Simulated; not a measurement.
Relaxed bulk Ti2C:

```yaml
crystal:
  lattice:
    - [1.52640, 0.88127, 4.77274]
    - [-1.52640, 0.88127, 4.77274]
    - [0.00000, -1.76254, 4.77274]
  atoms:
    - { symbol: Ti, position: [0.24582, 0.24582, 0.24582] }
    - { symbol: Ti, position: [0.75418, 0.75418, 0.75418] }
    - { symbol: C, position: [0.50000, 0.50000, 0.50000] }
```

Miller indices refer to the conventional cell of R-3m (No. 166), a = 3.053 Å, b = 3.053 Å, c = 14.318 Å, α = 90.00°, β = 90.00°, γ = 120.00°.

Computed with DFT PBEsol, scalar-relativistic, plane waves, PAW. Cutoff 420 eV, Gaussian smearing of 0.10 eV, no spin polarisation. A dipole correction acts along the normal.

The slab isn't stoichiometric, so its surface energy depends on the chemical potentials; it is given with the excess atoms taken from the element's standard state, a limit at which the compound may itself be unstable, so the figure can be too low.

A relaxed slab with low-index faces, about a nanometre thick, has these properties:

For this slab, the surface energy with the excess atoms taken from the elements is 5.73 J/m² and the work function is 6.24 eV.

Q: Which low-index plane was cut, and which atoms end it?

A: The (001) plane, with C in the top plane and C in the bottom one as cut, before relaxation. The planes from bottom to top: C, Ti, Ti, C, Ti, Ti, C, Ti, Ti, C.

Timing: 6 of the runs behind this (inputs of 2 to 10 atoms) took 0.39 s to 6.2 min of wall time each (median 27 s), on 1 to 4 threads of Intel Xeon 6975P-C (Granite Rapids) or Intel Xeon at 2.5 GHz (Skylake/Cascade Lake), where recorded. Some hosts were shared with other jobs. The program was a development build.
